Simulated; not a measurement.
Rb₂Te, space group Fm-3m, the levels without and with spin-orbit coupling

With the program through its Python package.

Interactive session:
```pycon
>>> import dft as az
>>> import numpy as np
>>> vectors = np.array([
...     [0.0, 4.2811, 4.2811],
...     [4.2811, 0.0, 4.2811],
...     [4.2811, 4.2811, 0.0],
... ])
>>> crystal = (
...     az.Lattice.of(vectors)
...     .atom("Rb", (0.25, 0.25, 0.25))
...     .atom("Rb", (0.75, 0.75, 0.75))
...     .atom("Te", (0.0, 0.0, 0.0))
... )
>>> crystal.resolved().sites[-1]
Site(symbol='Te', position=(0.0, 0.0, 0.0), moment=None, axis=None, held=None, saved=None)
>>> setup = (
...     crystal.calculation()
...     .functional(az.Functional.LDA)
...     .basis(470, density_ratio=6)
...     .accuracy("low")
...     .kpoints(2, shift=0.5)
...     .occupations("Fixed")
...     .scf(tolerance=1e-06, max_iterations=60, extra_bands=6, lower_state_search="light", self_checks="high")
...     .band_table()
... )
>>> for label, variant in (("scalar-relativistic", setup), ("spin-orbit", setup.spin(soc=True))):
...     report = variant.run(threads=1).report
...     zero = report["band_edges_ev"][0] if report.get("band_edges_ev") else report["fermi_energy_ev"]
...     near = [round(e - zero, 3) for e in report["eigenvalues_ev"][0] if abs(e - zero) < 4]
...     print(label)
...     print("  band edges (eV):", [round(e, 3) for e in report.get("band_edges_ev") or []] or "none reported")
...     print("  levels at k =", report["kpoints_frac"][0], "within 4 eV of the zero:", near)
...
DeckWarning: crystal.symmetry: narrowed to the stabiliser of the k-point mesh — unitary ops 48 → 12; excluded 36 operations that carry a point of the 2×2×2 mesh (shift [0.5, 0.5, 0.5]) off the mesh (the run samples exactly the mesh kpoints.mp_grid names, as under crystal.symmetry.detect: false, and its converged state [...]
scalar-relativistic
  band edges (eV): [2.457, 5.108]
  levels at k = [0.25, 0.25, 0.25] within 4 eV of the zero: [-0.469, -0.103, -0.103, 2.651]
DeckWarning: crystal.symmetry: narrowed to the stabiliser of the k-point mesh — unitary ops 48 → 12, anti-unitary 48 → 12; excluded 72 operations that carry a point of the 2×2×2 mesh (shift [0.5, 0.5, 0.5]) off the mesh (the run samples exactly the mesh kpoints.mp_grid names, as under crystal.symmetry.detect: false, [...]
spin-orbit
  band edges (eV): [2.587, 5.108]
  levels at k = [0.25, 0.25, 0.25] within 4 eV of the zero: [-0.825, -0.825, -0.27, -0.27, -0.029, -0.029, 2.521, 2.521]
```

Notes:
- The settings weren't tested for convergence.
- The computed bands are complete only to about 4.3 eV above the Fermi level.
- The k-point mesh is coarse, and energy and stress weren't tested for convergence.
- This mesh misses the zone centre, where many direct gaps lie, so the gap can be several times too large.
- This cell is a computed structure, which may not be the phase found in nature.
- Gaps and levels are Kohn-Sham values on a finite set of k-points.
- Warnings are shown shortened and without file and line.
- With spin-orbit coupling each level holds one electron and, with inversion or at time-reversal points, comes in pairs; a window in energy can cut a split set.
- Wall time of the script: 10 s on 1 thread of Intel(R) Xeon(R) Platinum 8259CL CPU @ 2.50GHz (Skylake/Cascade Lake), on a shared host, peak memory 0.69 GiB.

(Lines on the test bed's own set-up are left out of the output.)
